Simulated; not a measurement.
Energy ranking of CaSn2Ir structures

All numbers below come from an electronic-structure code, DFT PBE, scalar-relativistic, plane waves, PAW. All cells share a 420 eV cutoff and Γ-centred k meshes spaced at most 0.3 Å⁻¹ (0.19 for metals, 2π included).

These are static lattice energies at zero pressure. Only the structures computed here compete, so a lower one can exist. The k mesh leaves about 4 meV/atom of noise in metals. Spin–orbit coupling is left out. No run is spin-polarised.

```json
{"#": "1", "started from": "database cell", "space group": "Cmcm (No. 63)", "atoms": "8", "V (Å³/atom)": "22.8", "ΔE (meV/atom)": "0", "gap on mesh (eV)": "0.00"}
{"#": "2", "started from": "sites of a reported LiRhO2 cell", "space group": "R-3m (No. 166)", "atoms": "4", "V (Å³/atom)": "24.1", "ΔE (meV/atom)": "166", "gap on mesh (eV)": "0.00"}
{"#": "3", "started from": "sites of a reported ScCuO2 cell, changed", "space group": "P6_3/mmc (No. 194)", "atoms": "8", "V (Å³/atom)": "31.1", "ΔE (meV/atom)": "604", "gap on mesh (eV)": "0.00"}
```

The lowest structure: Space group Cmcm (No. 63), orthorhombic, a = 4.359 Å, b = 10.901 Å, c = 7.664 Å. Ca is coordinated by 1 Ir at 3.05 Å, 2 Ir at 3.24 Å, 4 Sn at 3.26 Å and 6 Sn at 3.50–3.54 Å; around Sn lie 3 Ir at 2.76–2.78 Å, 4 Sn at 3.12–3.25 Å, 2 Ca at 3.26 Å and 3 Ca at 3.50–3.54 Å; Ir is coordinated by 6 Sn at 2.76–2.78 Å, 1 Ca at 3.05 Å and 2 Ca at 3.24 Å. Its energy against the elements is -0.56 eV/atom. The zero of energy is the lowest elemental structures computed at the same level; no fitted shifts are applied.

```
Ca Sn Ir
1.0
     2.17967   -5.45043    0.00000
     2.17967    5.45043    0.00000
     0.00000    0.00000    7.66431
Ca Sn Ir
2 4 2
Cartesian
  2.1797 -4.7079 5.7482
  2.1797 4.7079 1.9161
  2.1797 -1.5767 7.3076
  2.1797 -1.5767 4.1889
  2.1797 1.5767 0.3567
  2.1797 1.5767 3.4754
  2.1797 3.1444 5.7482
  2.1797 -3.1444 1.9161
```

The second: Space group R-3m (No. 166), trigonal, a = 4.453 Å, c = 16.855 Å. Around Ca lie 6 Sn at 3.18 Å; Sn has 3 Ir at 2.74 Å, 3 Ca at 3.18 Å and 3 Sn at 3.19 Å; around Ir lie 6 Sn at 2.74 Å.

Time and hardware: 9 of the runs behind this took 4 s to 9.2 min of wall time each (median 10 s), on 1 to 4 threads of Arm Neoverse V1 or Intel Xeon at 2.5 GHz (Skylake/Cascade Lake), where recorded. Launch command of the longest: `dft run input.yaml --threads 1 --pin off --max-ram 2560MiB --backend cpu --events-out ev --progress --plain --runs-dir out`. Some hosts were shared with other jobs. The program was a development build.
